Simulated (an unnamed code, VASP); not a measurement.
# SrO in two plane-wave programs, part 2 of 2

Wanted: the spread between two codes on one cell, functional and k mesh. The cell is taken from a series of runs on this material, whose earlier steps may have relaxed, scaled, displaced or heated it; both programs get it as it stands.

VASP 6.6.1 and the unnamed code.

So far: Set-up; the unnamed code: relaxation of cell and atoms, BLYP; VASP: relaxation of cell and atoms, BLYP.

## Step 3: VASP: relaxation of cell and atoms, BLYP (continued)

Level of this step: VASP Kohn-Sham DFT of a periodic cell, BLYP, VASP PAW PBE potentials, recommended; plane waves and PAW (Sr_sv, O) (VASP).

Numbers of over 12 decimals in the logs are rounded to 6 here.

OUTCAR, selected parts (step 3):

```text
 ion  position               nearest neighbor table
   1  0.000  0.000  0.000-   2 2.58   2 2.58   2 2.58   2 2.58   2 2.58   2 2.58
   2  0.500  0.500  0.500-   1 2.58   1 2.58   1 2.58   1 2.58   1 2.58   1 2.58

----------------------------------------------------------------------------------------

  volume of cell :      34.3734

  direct lattice vectors                    reciprocal lattice vectors
     0.000000000  2.580660000  2.580660000    -0.193748886  0.193748886  0.193748886
     2.580660000  0.000000000  2.580660000     0.193748886 -0.193748886  0.193748886
     2.580660000  2.580660000  0.000000000     0.193748886  0.193748886 -0.193748886

 Following reciprocal coordinates:
            Coordinates               Weight
  0.000000  0.000000  0.000000      1.000000
  0.166667  0.000000  0.000000      8.000000
  0.333333  0.000000  0.000000      8.000000
  0.500000  0.000000  0.000000      4.000000
  0.166667  0.166667  0.000000      6.000000
  0.333333  0.166667  0.000000     24.000000
  0.500000  0.166667  0.000000     24.000000
 -0.333333  0.166667  0.000000     24.000000
 -0.166667  0.166667  0.000000     12.000000
  0.333333  0.333333  0.000000      6.000000
  0.500000  0.333333  0.000000     24.000000
 -0.333333  0.333333  0.000000     12.000000
  0.500000  0.500000  0.000000      3.000000
  0.500000  0.333333  0.166667     24.000000
 -0.333333  0.333333  0.166667     24.000000
 -0.333333  0.500000  0.166667     12.000000
   k-points           NKPTS =     16   k-points in BZ     NKDIM =     16   number of bands    NBANDS=     12
   number of dos      NEDOS =    301   number of ions     NIONS =      2
   total plane-waves  NPLWV =  27000
   dimension x,y,z NGX =    30 NGY =   30 NGZ =   30
   dimension x,y,z NGXF=    60 NGYF=   60 NGZF=   60
   ions per type =               1   1
   NGX,Y,Z   is equivalent  to a cutoff of  13.67, 13.67, 13.67 a.u.
   NGXF,Y,Z  is equivalent  to a cutoff of  27.33, 27.33, 27.33 a.u.
 SYSTEM =  unknown system
[...]
1     -30.9527      2.00000
      2     -13.1996      2.00000
      3     -12.6917      2.00000
      4     -12.6917      2.00000
      5     -12.6917      2.00000
      6       1.7061      2.00000
      7       1.7061      2.00000
      8       1.7061      2.00000
      9       5.4646      0.00000
     10       7.7610      0.00000
     11       7.7610      0.00000
     12       7.7610      0.00000

 k-point     2 :       0.1667    0.0000    0.0000
  band No.  band energies     occupation
      1     -30.9277      2.00000
      2     -13.8317      2.00000
      3     -12.7093      2.00000
      4     -12.7093      2.00000
      5     -12.1224      2.00000
      6       1.0421      2.00000
      7       1.4170      2.00000
      8       1.4170      2.00000
      9       6.5527      0.00000
     10       7.6164      0.00000
     11       8.2489      0.00000
     12       8.2489      0.00000

 k-point     3 :       0.3333    0.0000    0.0000
  band No.  band energies     occupation
      1     -30.8769      2.00000
      2     -14.4729      2.00000
      3     -12.7438      2.00000
      4     -12.7438      2.00000
      5     -11.6069      2.00000
      6       0.0990      2.00000
      7       0.9172      2.00000
      8       0.9172      2.00000
      9       7.7578      0.00000
     10       8.6738      0.00000
     11       9.4155      0.00000
     12       9.4155      0.00000

 k-point     4 :       0.5000    0.0000    0.0000
  band No.  band energies     occupation
      1     -30.8513      2.00000
      2     -14.7180      2.00000
      3     -12.7608      2.00000
      4     -12.7608      2.00000
      5     -11.4247      2.00000
      6      -0.2864      2.00000
      7       0.6960      2.00000
      8       0.6960      2.00000
      9       8.0553      0.00000
     10       9.9442      0.00000
     11      10.1284      0.00000
     12      10.1284      0.00000

------------------------ aborting loop because EDIFF is reached ----------------------------------------

  FORCE on cell =-STRESS in cart. coord.  units (eV):
  Direction    XX          YY          ZZ          XY          YZ          ZX
  --------------------------------------------------------------------------------------
  augment    10.53548    10.53548    10.53548    -0.00002    -0.00002    -0.00002
  -------------------------------------------------------------------------------------
  Total       -0.0009087     -0.0009087     -0.0009087      0.0000000     -0.0000000     -0.0000000
  in kB       -0.0400763     -0.0400763     -0.0400763      0.0000000     -0.0000000     -0.0000000
  external PRESSURE =      -0.0400763 kB  Pullay stress =       0.0000000 kB

 VOLUME and BASIS-vectors are now :
 -----------------------------------------------------------------------------
  energy-cutoff  :      600.00
  volume of cell :       36.33
      direct lattice vectors                 reciprocal lattice vectors
     0.000000000  2.628665046  2.628665046    -0.190210617  0.190210617  0.190210617
     2.628665046  0.000000000  2.628665046     0.190210617 -0.190210617  0.190210617
     2.628665046  2.628665046 -0.000000000     0.190210617  0.190210617 -0.190210617

 POSITION                                       TOTAL-FORCE (eV/Angst)
 -----------------------------------------------------------------------------------
      0.00000      0.00000      0.00000         0.000000      0.000000     -0.000000
      2.62867      2.62867      2.62867        -0.000000     -0.000000      0.000000
 -----------------------------------------------------------------------------------
    total drift:                                0.000000      0.000000      0.000000

  FREE ENERGIE OF THE ION-ELECTRON SYSTEM (eV)
  ---------------------------------------------------
  free  energy   TOTEN  =       -11.5012291002 eV

  energy  without entropy=      -11.5012291002  energy(sigma->0) =      -11.50122910

 reached required accuracy - stopping structural energy minimisation

[... 12 further parts left out ...]
```

CONTCAR:

```
SrO
   1.00000000000000
     0.0000000000000000    2.6286650456051177    2.6286650456051177
     2.6286650456051177    0.0000000000000000    2.6286650456051177
     2.6286650456051177    2.6286650456051177   -0.0000000000000000
  Sr              O
     1     1
Direct
     0.0000000000000000    0.0000000000000000    0.0000000000000000
     0.5000000000000000    0.5000000000000000    0.5000000000000000
```

## Step 4: Side by side

Known differences besides the potentials themselves: the cutoff is 420 eV in the unnamed code and 600 eV in VASP; the unnamed code makes its cores anew for this functional, VASP keeps those of its PBE data sets; VASP's log shows a relativistic correction to its local exchange, the unnamed code's none; the unnamed code adds a Pulay correction to the stress that steers its cell, VASP none. Total energies have different zeros and are not compared.

The two programs side by side:

```
                                         quantity  unnamed  VASP  difference
                                      volume (Å³)   36.13  36.33     -0.55 %
edge a after relaxation, in the typed setting (Å)   3.711  3.717     -0.18 %
```

## Step 5: Summary of results

```json
{
  "difference in volume (relaxation of cell and atoms, BLYP)": "-0.55 %"
}
```

What this shows: The difference in volume is -0.55 % (relaxation of cell and atoms, BLYP), within the 1.2 % picked in this series as the mark of a large difference, as far as the stopping tolerances let one tell. Such differences can come from data sets, numerical settings and the points named under the comparisons, not from the functional's error against experiment.

Run times and hardware (cell relaxation, BLYP, SrO, 2 atoms, k-mesh 6×6×6), on shared hosts:

| program | cutoff | hardware | wall time |
| --- | --- | --- | --- |
| VASP | 600 eV | 1 MPI rank of an x86-64 processor (model not recorded) | not given |
| unnamed code | 420 eV | 4 threads of Intel Xeon at 2.50GHz (Skylake/Cascade Lake) | 15 s |

[Lines on the potential files, build, host, timing and source positions are cut from VASP's logs without a mark.]

[Logs are printed without paths, hosts, clocks, repeated set-up lines and the standing remarks that a program may print on its own settings, such as how far it seeks lower states.]

[Hosts, paths, dates, database ids (printed as entryN), source tags and the programs' standing remarks are cut or masked in the printed files.]

[VASP runs that did not converge can be left out without a line of their own.]
